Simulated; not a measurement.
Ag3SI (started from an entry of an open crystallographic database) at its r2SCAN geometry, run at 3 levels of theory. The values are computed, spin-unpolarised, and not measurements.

The LDA input:
```yaml
crystal:
  lattice:
    - [4.9600731799, 0.0, 0.0]
    - [0.0, 4.9600731799, 0.0]
    - [0.0, 0.0, 4.9600731799]
  atoms:
    - { symbol: Ag, position: [0.5, 0.5, 0.0] }
    - { symbol: Ag, position: [0.0, 0.5, 0.5] }
    - { symbol: Ag, position: [0.5, 0.0, 0.5] }
    - { symbol: S, position: [0.5, 0.5, 0.5] }
    - { symbol: I, position: [0.0, 0.0, 0.0] }
kpoints:
  mp_grid: { grid: [6, 6, 6] }
  band_path:
    path:
      - [0.0, 0.0, 0.0]
      - [0.0, 0.5, 0.0]
      - [0.5, 0.5, 0.0]
      - [0.5, 0.5, 0.5]
      - [0.0, 0.5, 0.5]
    npoints: 1
hamiltonian:
  xc: lda
scf:
  occupations: { method: fixed }
  n_extra_bands: 5
output:
  forces: true
  stress: true
  eigenvalues: true
```

Main results, then, where recorded, the levels near the gap in eV from the Fermi energy (columns number the bands from 0), one row a point of the path (Γ, X, M, R, M):
```
Crystal: 5 atoms, lattice volume = 122.029 Å³
Symmetry: 48 space group operations
Space group: Pm-3m (ITA 221)
```
```
Basis set: ecut = 420 eV, 2373 PW (Γ)
k-points: 20 of 216
SCF 1 converged in 7 iterations: F = -30599.337394 eV  dr2 = 3.41e-8
Free energy (F): -30599.337394 eV
Fermi energy:    9.232808 eV
--- Stress (GPa, compression-positive) ---
       -5.140312       0.000000       0.000000
        0.000000      -5.140312       0.000000
        0.000000       0.000000      -5.140312
  P = ⅓ Tr σ = -5.1403 GPa (-51.403 kbar)
```
```tsv
band_37	band_38	band_39	band_40	band_41	band_42
-1.514	-1.514	-1.514	0.501	1.920	1.920
-1.695	-1.120	-1.120	2.426	3.038	4.258
-0.664	0.000	0.000	0.884	1.985	4.602
-1.046	-1.046	-1.046	4.844	4.844	4.844
-0.664	0.000	0.000	0.884	1.985	4.602
```

The LDA gap is indirect, 0.50 eV (M to Γ), below the direct gap of 0.88 eV at M.

r2SCAN. Against the first input these blocks differ (the band path and keys that only write files left aside):
```yaml
hamiltonian:
  xc: r2scan
```

```
Basis set: ecut = 500 eV, 3071 PW (Γ)
k-points: 20 of 216
SCF 1 converged in 7 iterations: F = -31246.317501 eV  dr2 = 1.18e-8
Free energy (F): -31246.317501 eV
Fermi energy:    9.344101 eV
--- Stress (GPa, compression-positive) ---
       -0.000093       0.000000       0.000000
        0.000000      -0.000093       0.000000
        0.000000       0.000000      -0.000093
  P = ⅓ Tr σ = -0.0001 GPa (-0.001 kbar)
```
```tsv
band_37	band_38	band_39	band_40	band_41	band_42
-1.640	-1.640	-1.640	1.164	2.479	2.479
-1.674	-1.257	-1.257	3.098	3.626	4.802
-0.812	0.000	0.000	1.535	2.598	5.154
-0.940	-0.940	-0.940	5.437	5.437	5.437
-0.812	0.000	0.000	1.535	2.598	5.154
```

With r2SCAN the valence top lies at M and the conduction bottom at Γ, 1.16 eV higher; the smallest vertical gap, at M, is 1.53 eV. The mean stress is close to zero (0.00 GPa).

DDH-PBE0. Against the first input these blocks differ (the band path and keys that only write files left aside):
```yaml
crystal:
  host: atoms
kpoints:
  mp_grid: { grid: [4, 4, 4] }
hamiltonian:
  xc:
    exchange: pbe
    correlation: pbe
    exx: { coeff: inverse_dielectric }
```

```
ε∞ on k-mesh 4×4×4 of a primitive cell: xx 8.0930, yy 8.0930, zz 8.0930; 3/Tr ε∞, of that cell with its empty space = 0.12356381822398478
Basis set: ecut = 420 eV, 2373 PW (Γ)
k-points: 10 of 64
SCF 1 stopped early in 4 iterations: F = -31186.822830 eV  dr2 = 4.25e-6
Exchange kernel: α = 0.1236, full range, Wigner–Seitz truncation, v(0) = 13490.8410 eV·Å³, q-mesh 4×4×4
SCF 2 stopped early in 7 iterations: F = -31193.183328 eV  dr2 = 1.47e-6
hybrid outer 1: dexx = +5.976e-3 eV, tail = 5.40e-6 eV
SCF 3 converged in 3 iterations: F = -31193.183367 eV  dr2 = 3.28e-9
hybrid outer 2: dexx = +4.214e-8 eV, tail = 7.93e-9 eV, Δε = 8.41e-4 eV
Free energy (F): -31193.183367 eV
Fermi energy:    9.074473 eV
--- Stress (GPa, compression-positive) ---
        0.856151       0.000000       0.000000
        0.000000       0.856151       0.000000
        0.000000       0.000000       0.856151
  P = ⅓ Tr σ = 0.8562 GPa (8.562 kbar)
```
```tsv
band_37	band_38	band_39	band_40	band_41	band_42
-1.559	-1.559	-1.559	1.475	2.970	2.970
-1.775	-1.227	-1.227	3.616	4.114	5.233
-0.765	0.000	0.000	1.956	2.886	5.544
-1.079	-1.079	-1.079	5.849	5.849	5.849
-0.765	0.000	0.000	1.956	2.886	5.544
```

With DDH-PBE0 the valence top lies at M and the conduction bottom at Γ, 1.48 eV higher; the smallest vertical gap, at M, is 1.96 eV. At this geometry DDH-PBE0 finds +0.9 GPa, compression counted positive: its own equilibrium volume is larger. (The program warns that its thresholds are loose for a hybrid's stress.)

Small level splittings and stresses of the hybrids carry the error of their coarser meshes.

Totals of different functionals can't be compared.

Spin-orbit coupling is left out, which matters wherever the heavy atoms make up the band edges.

The meshes of the hybrids are coarse, so their gaps aren't converged to the digits shown.

Run times: 7 timed runs behind this (inputs of 5 atoms) took 3.2 s to 1.9 min of wall time each (median 13 s), on 2 threads of AMD EPYC 7R13 (Zen 3), plus one NVIDIA H100 GPU for one of the runs. Of these: LDA single point, 3.2 s on 2 threads; r2SCAN single point, 6.5 s on 2 threads; PBE band structure, 6.6 s on 2 threads; PBE relaxation, 13 s on 2 threads; r2SCAN relaxation, 22 s on 2 threads. This isn't a like-for-like benchmark. The machines were shared with other jobs. The program was a development build.
